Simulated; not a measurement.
## ThH2, space group I4/mmm: a scan of one input key

Run with an electronic-structure code through its Python package.

Script `thh2_edit.py`:
```python
"""Keys set on an Input object, for ThH2."""

import dft as az
from tabulate import tabulate

XC = "LDA"
OCCUPATIONS = "Fermi-Dirac"
SMEARING_WIDTH = 0.1

cell = (
    az.Lattice.from_parameters(4.1, 4.1, 5.03, alpha=90, beta=90, gamma=90)
    .space_group(139, hermann_mauguin="I4/mmm")
    .atom("Th", (0.0, 0.0, 0.0))
    .atom("H", (0.0, 0.5, 0.25))
    .primitive()
)

base = (
    cell.calculation()
    .functional(XC)
    .kpoints(8)
    .occupations(OCCUPATIONS, width=SMEARING_WIDTH)
    .band_table()
)
typed = base.input()
rows = []
for value in [0.1, 0.3, 0.6]:
    edited = typed.set(az.key.scf.mixing.beta, value)
    data = az.Session.from_dict(edited).plan().execute().report
    rows.append((value, data["free_energy_ev"], data["n_iterations"], len(data["eigenvalues_ev"][0]) if "eigenvalues_ev" in data else 0))
print(tabulate(rows, headers=["beta", "F eV", "iterations", "bands listed"], floatfmt=".4f", tablefmt="github"))
```

```console
$ python thh2_edit.py
DeckWarning: basis.ecutwfc = 420 eV, auto-derived from the records' recommended cutoffs: set by Th (normal level)
|   beta |        F eV |   iterations |   bands listed |
|--------|-------------|--------------|----------------|
| 0.1000 | -12905.1337 |            6 |             11 |
| 0.3000 | -12905.1337 |            6 |             11 |
| 0.6000 | -12905.1337 |            6 |             11 |
```
(Warnings from the package without file and line, repeats left out.)

Notes:
- Absolute energies stand on the zero of these potentials, so only differences at equal settings mean something. A total without «per atom» is that of the cell as typed.
- The mesh is modest for a metal, so energies can be off by several to tens of meV an atom and pressures by half a GPa or more; differences at equal mesh fare better.
- Spin-orbit coupling, which matters for elements this heavy, is left out.
- The starting cell is as deposited in a crystallographic database; the results hold for this polymorph, which needn't be the stable one.
- Finished in 4.7 s on 1 thread of Arm Neoverse V1, on a shared host, peak memory 0.38 GiB.

(Lines on the test bed's own set-up are left out of the output.)
